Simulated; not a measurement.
AgCl (Chlorargyrite):

```
Ag Cl
1.0
     0.00000    2.73500    2.73500
     2.73500    0.00000    2.73500
     2.73500    2.73500    0.00000
Ag Cl
1 1
Direct
  0.00000 0.00000 0.00000
  0.50000 0.50000 0.50000
```

Program: an electronic-structure code. Alike in all runs: task band structure; potentials or basis all-electron LAPW, scalar-relativistic; no spin polarisation; cell as given; k mesh 8 × 8 × 8; cutoff (eV) 217; smearing fermi-dirac 0.05 eV; basis error allowed 0.001 eV/atom.

Q: Order these runs on this cell by their pressure, lowest first.
A. level r2SCAN
B. level LDA
C. level PBEsol

A: B (-3.8 GPa), C (-0.7 GPa), A (2.3 GPa).

Not every run made on this cell is shown here.

Time and hardware: 3 timed runs behind this (inputs of 2 atoms) needed 10 to 13 s of wall time each, on one thread of AMD EPYC 7R43 (Zen 3). The hosts were shared, so the times are rough. The program was a development build.
